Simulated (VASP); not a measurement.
## K: equation of state with PBE

Crystal: K.

```
CELL_PARAMETERS angstrom
-2.69756 2.69756 2.69756
2.69756 -2.69756 2.69756
2.69756 2.69756 -2.69756
ATOMIC_POSITIONS crystal
K 0.00000 0.00000 0.00000
```

| Item | Value |
| --- | --- |
| Program | VASP 6.6.1 |
| Task | equation of state |
| Functional | PBE |
| Potentials or basis | VASP PAW PBE potentials, release 64 (K_sv) |
| Cutoff | 520 eV |
| k mesh | 7 × 7 × 7 |
| Occupations | fermi-dirac, width 0.05 eV |
| Spin | no spin polarisation |
| Further INCAR settings | ALGO = Normal; EDIFF = 1e-07; NBANDS = 10 |

The equilibrium volume is 73.71 Å³/atom (rough: see the caveat) and the bulk modulus is 3.6 GPa (rough).

Energy against volume, from the lowest point:
```
volume (Å³/atom)  energy (meV/atom)
          73.807               0.00
          75.378               0.40
          76.948               1.48
          78.519               3.16
          80.089               5.38
          81.659               8.10
          83.230              11.27
```

All runs of the series together: 85 s on 1 thread of Intel(R) Xeon(R) Platinum 8488C (Sapphire Rapids), with other jobs on the host.

Caveat: the minimum lies near or beyond the end of the volumes run.
